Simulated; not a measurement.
**Zn2PHO5: field gradients at two levels of theory**

Cell: a COD entry, its atoms then relaxed with PBE in this cell.

Space group P-1 (No. 2); a = 5.5517, b = 5.7001, c = 6.4707 Å, α = 77.33°, β = 77.19°, γ = 86.88°.

| site | Wyckoff | site symmetry | x | y | z |
| --- | --- | --- | --- | --- | --- |
| Zn1 | 2i | 1 | 0.6158 | 0.7516 | 0.4910 |
| Zn3 | 2i | 1 | 0.9717 | 0.2605 | 0.1894 |
| H | 2i | 1 | 0.5633 | 0.0942 | 0.1748 |
| P | 2i | 1 | 0.1676 | 0.7508 | 0.2731 |
| O9 | 2i | 1 | 0.2312 | 0.0101 | 0.1457 |
| O11 | 2i | 1 | 0.0577 | 0.6131 | 0.1329 |
| O13 | 2i | 1 | 0.4059 | 0.6178 | 0.3283 |
| O15 | 2i | 1 | 0.0271 | 0.2470 | 0.5122 |
| O17 | 2i | 1 | 0.6383 | 0.1107 | 0.2947 |

One atom of each set is listed.

First run. Level of theory: DFT, PBE, plane waves and PAW, scalar-relativistic, 420 eV cutoff, Γ-centred 4×4×4 k-points, Fermi–Dirac smearing 0.02 eV.

```json
{"site": "Zn1", "V_zz (10²¹ V/m²)": "-3.58", "η": "0.80"}
{"site": "Zn3", "V_zz (10²¹ V/m²)": "1.96", "η": "0.81"}
{"site": "H", "V_zz (10²¹ V/m²)": "3.66", "η": "0.02"}
{"site": "P", "V_zz (10²¹ V/m²)": "-1.08", "η": "0.36"}
{"site": "O9", "V_zz (10²¹ V/m²)": "8.93", "η": "0.50"}
{"site": "O11", "V_zz (10²¹ V/m²)": "9.16", "η": "0.61"}
{"site": "O13", "V_zz (10²¹ V/m²)": "8.85", "η": "0.60"}
{"site": "O15", "V_zz (10²¹ V/m²)": "9.48", "η": "0.97"}
{"site": "O17", "V_zz (10²¹ V/m²)": "8.39", "η": "0.41"}
```

Second run. The same atoms and settings, except that the functional is r2SCAN and the cutoff is 500 eV.

Problem. Given the first result, estimate the second.

Solution. 

```tsv
site	V_zz	η	change of V_zz
Zn1	-3.65	0.77	-0.07
Zn3	2.00	0.79	+0.04
H	3.58	0.02	-0.08
P	-1.12	0.40	-0.04
O9	9.09	0.47	+0.16
O11	9.24	0.55	+0.08
O13	8.97	0.56	+0.12
O15	9.67	0.93	+0.19
O17	8.89	0.35	+0.50
```

The largest change of V_zz is on O17, from 8.39 to 8.89. In per cent, |V_zz| changes by +2 on Zn, -2 on H, +3 on P, +1 to +6 on O (all sites that start above 0.5).

For the second run: The largest force is 0.6 eV/Å, so the atoms aren't at the calculated equilibrium and relaxing them would move these values. With these PAW files V_zz is typically within 2 to 3 % of all-electron values, but misses above 10 % occur on Zn.

Of two timed runs behind this (inputs of 18 atoms), the shorter needed 2.1 min of wall time and the longer 3.4 min, on one thread of Arm Neoverse V1. Launch command: `dft run input.yaml --threads 1 --pin off --max-ram 3072MiB --backend cpu --events-out ev --progress --plain --runs-dir out`. The hosts were shared with other jobs. The program was a development build.
